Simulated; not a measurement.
Vibrational response of HgTe

Theory: DFT LDA, scalar-relativistic, plane waves, PAW. Settings: 420 eV plane-wave cutoff, Γ-centred 12×12×4 mesh, fixed occupations. No spin polarisation. Phonons by linear response, acoustic sum rule imposed.

Relaxed structure:
```
CELL_PARAMETERS angstrom
4.43682 0.00000 0.00000
-2.21841 3.84240 0.00000
0.00000 0.00000 10.06316
ATOMIC_POSITIONS crystal
Hg 0.35841 0.35841 0.00000
Hg 0.00000 0.64159 0.66667
Hg 0.64159 0.00000 0.33333
Te 0.45091 0.45091 0.50000
Te 0.00000 0.54909 0.16667
Te 0.54909 0.00000 0.83333
```

Spin–orbit coupling is left out, which can shift energies with elements as heavy as these. The run warned that the force constants aren't converged on this k mesh, so the frequencies and all that is formed from them are rough.

Optical modes at Γ; i marks an imaginary frequency:
| frequency (cm⁻¹) | degeneracy | IR intensity of the level ((D/Å)²/amu) |
| --- | --- | --- |
| 24 | 1 | 0.20 |
| 33 | 2 | 0.92 |
| 35 | 1 | 0.00 |
| 63 | 2 | 0.97 |
| 82 | 1 | 6.74 |
| 84 | 2 | 7.22 |
| 94 | 1 | 0.00 |
| 115 | 2 | 0.62 |
| 158 | 2 | 2.69 |
| 168 | 1 | 1.08 |

All 15 optical modes at Γ are real: no displacement of atoms at fixed cell lowers the energy to second order. Strains and modes at other wave vectors aren't tested by this run.

This form isn't the usual stable structure of the compound.

Cost: 1 run of about 62 core-minutes, on Oxide Virtual Turin-like Processor (Zen 5) (shared hosts).